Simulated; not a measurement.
BePd: do energies and stresses tell the same story?

These are results of DFT PBE, scalar-relativistic, plane waves, PAW, not measurements.

Plane waves to 420 eV, a k mesh through Γ of 14×14×14 on the computed 2-atom cell and Gaussian smearing (0.10 eV); no spin polarisation.

Relaxed cell: Pm-3m, a = 2.829 Å, b = 2.829 Å, c = 2.829 Å, α = 90.00°, β = 90.00°, γ = 90.00°, 2 atoms in the primitive cell. Whether it is the stable form of this composition wasn't checked.

Energies at zero smearing and pressures from the stress tensor, at volumes with shape and atoms relaxed:
```json
{"V (Å³/atom)": "9.960", "E − E(first) (meV/atom)": "0.00", "P (GPa)": "29.75"}
{"V (Å³/atom)": "10.299", "E − E(first) (meV/atom)": "-52.70", "P (GPa)": "20.32"}
{"V (Å³/atom)": "10.639", "E − E(first) (meV/atom)": "-87.05", "P (GPa)": "12.37"}
{"V (Å³/atom)": "10.978", "E − E(first) (meV/atom)": "-105.91", "P (GPa)": "5.65"}
{"V (Å³/atom)": "11.318", "E − E(first) (meV/atom)": "-111.69", "P (GPa)": "-0.02"}
{"V (Å³/atom)": "11.657", "E − E(first) (meV/atom)": "-106.42", "P (GPa)": "-4.81"}
{"V (Å³/atom)": "11.997", "E − E(first) (meV/atom)": "-91.81", "P (GPa)": "-8.86"}
{"V (Å³/atom)": "12.449", "E − E(first) (meV/atom)": "-60.27", "P (GPa)": "-13.30"}
```

Check P = −dE/dV between neighbouring volumes, and get the bulk modulus from the pressures alone.

With 1 eV/Å³ = 160.2 GPa:
| middle V (Å³/atom) | −ΔE/ΔV (GPa) | mean P (GPa) |
| --- | --- | --- |
| 10.129 | 24.869 | 25.038 |
| 10.469 | 16.207 | 16.346 |
| 10.808 | 8.901 | 9.012 |
| 11.148 | 2.726 | 2.818 |
| 11.487 | -2.487 | -2.416 |
| 11.827 | -6.894 | -6.838 |
| 12.223 | -11.163 | -11.082 |

The two differ by 0.17 GPa at most. The mean of two end pressures misses the average over a step by about ΔV² P″/12, up to 0.13 GPa here; with that taken off 0.04 GPa remains. The stress is the derivative of the free energy, not of the energy at zero smearing, and with free energies 0.00 GPa remains. Around V = 11.318 Å³/atom, the two neighbours give B = −V ΔP/ΔV = 11.318 × 10.47 / 0.679 = 174.5 GPa, against B0 = 173.4 GPa from the Birch–Murnaghan fit of the energies.

Wall times with 2 atoms in the input, where recorded: PBE single point (8 runs), 1.9 to 17 s each; PBE cell relaxation, 9.3 s. They ran on one thread of Arm Neoverse V1. Launch command: `dft run input.yaml --threads 1 --pin off --max-ram 2560MiB --backend cpu --events-out ev --progress --plain --runs-dir out`. This isn't a like-for-like benchmark. The hosts were shared, so the times are rough. The program was a development build.
